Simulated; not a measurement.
## Si: pressure and largest V_zz against volume scale

Periodic Kohn-Sham DFT of a crystal at fixed atoms, scaled to volume_scale times the given cell; pressure positive in compression, energy less spherical unpolarised free atoms, largest_vzz the field gradient of largest size among the nuclei. The results are calculated, by an electronic-structure code.

The cell before it is scaled or strained (space group Imma, No. 74):
```
CELL_PARAMETERS angstrom
-2.25100 2.36850 1.27500
2.25100 -2.36850 1.27500
2.25100 2.36850 -1.27500
ATOMIC_POSITIONS crystal
Si 0.80700 0.55700 0.25000
Si 0.19300 0.44300 0.75000
```

Settings of every row: method all-electron PAW; functional PBE; relativity scalar; k mesh 16x16x16; filling fermi-dirac; smearing width 0.05 eV; nucleus gaussian.

Atom start moment: 0 on all atoms.

Limits: no gap: field gradients move with the k mesh.

| row | volume scale | V (Å³/atom) | pressure (GPa) | largest V_zz (1e21 V/m^2) |
| --- | --- | --- | --- | --- |
| 1 | 0.94 | 12.78 | 27.863 | -2.73 |
| 2 | 0.95 | 12.916 | 25.585 | -2.706 |
| 3 | 0.96 | 13.051 | 23.416 | -2.683 |
| 4 | 0.98 | 13.323 | 19.387 | -2.639 |
| 5 | 0.99 | 13.459 | ? | ? |
| 6 | 1 | 13.595 | 15.737 | -2.596 |
| 7 | 1.01 | 13.731 | 14.042 | -2.575 |
| 8 | 1.02 | 13.867 | 12.428 | -2.553 |
| 9 | 1.04 | 14.139 | 9.429 | -2.509 |
| 10 | 1.05 | 14.275 | 8.038 | -2.487 |
| 11 | 1.06 | 14.411 | 6.715 | -2.464 |

Question: what pressure and largest V_zz should row 5 give?

Worked fit of pressure. Take u = (V_r/V)^(2/3) − 1 with V_r = 13.663 Å³ an atom, which is twice the finite (Eulerian) strain; such expansions in the strain, on which the Birch-Murnaghan equation of state is built, carry the rest volume and the bulk modulus. The shown rows have u = 0.04555, 0.03819, 0.03102, 0.01694, 0.00333, -0.0033, -0.00983, -0.02257, -0.02879, -0.03491. Least squares give pressure = 14.8758 + 255.899 × u + 638.75 × u² GPa; a straight line predicts inner rows, each left out in turn, worse (root mean square 0.36 against 0.0077 GPa). The rows lie off it by 0.006, 0.005, -0.012, -0.007, 0.002, 0.004, 0.006, 0.003, 0.000, -0.006 (root mean square 0.006 GPa). The withheld row has u = 0.01008, so the fit gives 14.8758 + 255.899 × (0.01008) + 638.75 × (0.01008)² = 17.520 GPa.

The calculation gave 17.518 GPa. The fit lies 0.002 GPa (0.0095 % of the column's range) above it; its largest miss of a shown row is 0.012 GPa.

Worked fit of largest V_zz. Take t = volume scale − 1. The shown rows have t = -0.06, -0.05, -0.04, -0.02, 0, 0.01, 0.02, 0.04, 0.05, 0.06. Their means are 0.001 and -2.5942 1e21 V/m^2; the sums about the means are S_tt = 0.01629 and S_ty = 0.03578, whose ratio is the slope. Least squares give largest V_zz = −2.5964 + 2.197 × t 1e21 V/m^2. The rows lie off it by -0.002, 0.000, 0.001, 0.001, 0.000, -0.001, -0.001, 0.000, 0.000, 0.001. The withheld row has t = -0.01, so the fit gives −2.5964 + 2.197 × (-0.01) = -2.618 1e21 V/m^2.

The calculation gave -2.618 1e21 V/m^2. The fit meets it to the printed digit.

Run times: 11 timed runs behind this (inputs of 2 atoms) took 19 to 22 s of wall time each (median 20 s), on one thread of Arm Neoverse V1. Launch command: `dft run input.yaml --threads 1 --pin off --max-ram 3072MiB --backend cpu --events-out ev --progress --plain --runs-dir out`. The hosts were shared, so the times are rough. The program was a development build.
